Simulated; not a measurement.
## InP: the change of pressure with volume scale

All results are calculated. Free energy against uniform scaling of the volume at fixed shape and fractions; periodic cell, basis, potentials, k mesh and filling as listed.

The cell before it is scaled or strained (space group P6_3mc, No. 186):
```
InP
1.0
      4.1681     0.0000     0.0000
     -2.0841     3.6097     0.0000
      0.0000     0.0000     6.8400
In P
2 2
Direct
  0.66667 0.33333 0.50020
  0.33333 0.66667 0.00020
  0.66667 0.33333 0.87480
  0.33333 0.66667 0.37480
```

Settings of every row: functional PBEsol; dispersion none; potentials PAW; wave cutoff 557.83 eV; density cutoff 2231.3 eV; k mesh 6x6x4; k shift 0x0x0; occupations fixed; smearing width 0 eV; spin none; SCF threshold exponent -10.

Limits: coarse k mesh, up to 40 meV an atom off; the cell comes from a prototype or a list of computed structures and needn't be the stable phase.

```csv
row,volume scale,V (Å³/atom),pressure (GPa),energy above lowest point (meV/atom)
1,0.94,24.184,3.58,12.5
2,0.96,24.699,1.92,3.7
3,0.98,25.213,?,?
4,1,25.728,-0.9,0.8
5,1.02,26.243,-2.08,5.6
6,1.04,26.757,-3.13,14
7,1.06,27.272,-4.07,25.6
```

Question: what pressure should row 3 give?

Worked fit of pressure. Take u = (V_r/V)^(2/3) − 1 with V_r = 25.986 Å³ an atom, which is twice the finite (Eulerian) strain; such expansions in the strain, on which the Birch-Murnaghan equation of state is built, carry the rest volume and the bulk modulus. The shown rows have u = 0.04908, 0.03444, 0.00667, -0.00654, -0.0193, -0.03169. Least squares give pressure = −1.507 + 89.75 × u + 283 × u² GPa; a straight line predicts inner rows, each left out in turn, worse (root mean square 0.18 against 0.005 GPa). All shown rows lie on it to the printed digit. The pressure vanishes at u = 0.0160, or V = 25.38 Å³ an atom, and there the bulk modulus at fixed shape and fractions is B = −V dP/dV = (2/3)(1 + u) dP/du = 66.9 GPa. Letting shape and atoms relax would as a rule lower it, by much in layered, chain or molecular crystals. The withheld row has u = 0.02034, so the fit gives −1.507 + 89.75 × (0.02034) + 283 × (0.02034)² = 0.44 GPa.

The calculation gave 0.43 GPa. The fit lies 0.01 GPa (2.3 % of the value, 0.13 % of the column's range) above it, one unit of the last digit.

The other values of row 3: energy above lowest point 0 meV/atom.

Time and hardware: 7 timed runs behind this (inputs of 4 atoms) needed 5.8 to 6.9 s of wall time each (median 5.9 s), on one thread of Arm Neoverse V1. The hosts were shared, so the times are rough. The program was a development build.
